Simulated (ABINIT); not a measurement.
# CSO: single point with PBEsol

CSO:

```xyz
3
Lattice="3.2940 1.9018 2.0235 -3.2940 1.9018 2.0235 0.0000 -3.8036 2.0235" Properties=species:S:1:pos:R:3 pbc="T T T"
S     0.0000    0.0000    3.2842
O     0.0000    0.0000    6.0189
C     0.0000    0.0000    4.8425
```

The cell comes from a database or a generator and needn't be the stable form of this composition.

- Program: ABINIT 10.8.3 (patched build)
- Task: single point
- Functional: PBEsol
- Potentials or basis: PseudoDojo NC SR PBEsol v0.4.1 standard
- Cutoff: 1007 eV
- k mesh: 5 × 5 × 5
- Occupations: fermi-dirac, width 0.05 eV
- Spin: no spin polarisation

```yaml
Pressure: -0.9 GPa
Largest_force: 1.050 eV/Å
Band_gap_on_the_k_mesh: 4.94 eV, indirect (least direct gap 5.06 eV)
Valence_electrons_inside_the_program's_atomic_spheres: S 4.03; O 6.51; C 5.09
```

Forces in eV/Å, atoms in the order of the input:
```
S    0.000  0.000 -0.126
O    0.000  0.000 -0.924
C    0.000  0.000  1.050
```

Stress tensor (GPa, compression positive):
```
-0.27  0.00  0.00
 0.00 -0.27  0.00
 0.00  0.00 -2.24
```

Levels at points of the mesh, in eV from the valence-band top:
```tsv
k point	band 4	band 5	band 6	band 7	band 8	band 9	band 10	band 11	band 12
(0.00, 0.00, 0.00)	-4.12	-4.12	-4.04	-0.12	-0.12	4.96	4.96	5.63	8.57
```

Wall time 15 s on 4 MPI ranks on Intel(R) Xeon(R) Platinum 8375C CPU @ 2.90GHz (Ice Lake), on a shared host, peak memory 0.36 GiB a rank.

Caveat: an odd mesh through Γ misses points on the zone boundary, where band edges often lie; forces of over 1 eV/Å show positions far from the minimum, so gaps and moduli don't describe the material at rest. Expect the measured gap to be larger: semilocal functionals such as PBEsol lack the derivative discontinuity.
